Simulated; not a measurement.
Runs of the program on EuGe3Ir. It takes space group I4mm (No. 107, tetragonal). Conventional cell: a = 4.472 Å, b = 4.472 Å, c = 10.135 Å, α = 90.00°, β = 90.00°, γ = 90.00°. Around Ir (site symmetry 4mm) lie 5 Ge at 2.40 to 2.47 Å. Eu (site symmetry 4mm) has 12 Ge at 3.28 to 3.42 Å and 5 Ir at 3.52 Å as nearest neighbours. Ge (site symmetry 4mm) is surrounded by 1 Ir at 2.40 Å. Ge (site symmetry 2mm) is surrounded by 2 Ir at 2.47 Å and 2 Ge at 2.77 Å. The cell is a database's computed one.

```tsv
task	level	cell	smearing	gap on the mesh (eV)	pressure (GPa)	moment (μB)	relaxed volume (Å³/atom)	largest force (eV/Å)
relaxation of cell and atoms	PBE+D3(BJ)	relaxed	fermi-dirac 0.05 eV	none	0.0	6.72	19.43	-
relaxation of cell and atoms	PBE+D4	relaxed	fermi-dirac 0.05 eV	none	0.0	6.72	(a)	-
single point	PBE	as given	gaussian 0.014 eV	none	-0.3	6.78	-	0.14
single point	PBE	as given	gaussian 0.013 eV	none	-0.3	6.78	-	0.14
```

Alike in all rows: potentials or basis built-in PAW; spin collinear, ferromagnetic start; k mesh 8 × 8 × 8; cutoff (eV) 420.

Question: Fill in the values left out.

Answer: (a) 19.45.

Caveats: without U or exact exchange the f levels are misplaced, which can close gaps and shift moments and volumes; the plane-wave basis is chosen anew once the cell has moved, so the energies of steps on either side of that aren't comparable (some runs); pairwise dispersion overbinds metals, which lowers pressure and volume (some runs).

A k mesh can miss the band edges, and the runs leave out spin-orbit coupling on Eu, Ge, Ir.

A gap of «none» marks a metal or a gap under the smearing width.

Wall times with 5 atoms in the input: PBE single point (2 runs), 28 to 29 s each; PBE+D4 cell relaxation, 1.9 min; PBE+D3(BJ) cell relaxation, 1.9 min. They ran on 2 threads of Intel Xeon 6975P-C (Granite Rapids). Launch command: `dft run input.yaml --threads 2 --pin off --max-ram 5632MiB --backend cpu --events-out ev --progress --plain --runs-dir out`. The times give a sense of scale, and aren't a controlled comparison. The hosts were shared with other jobs. The program was a development build.
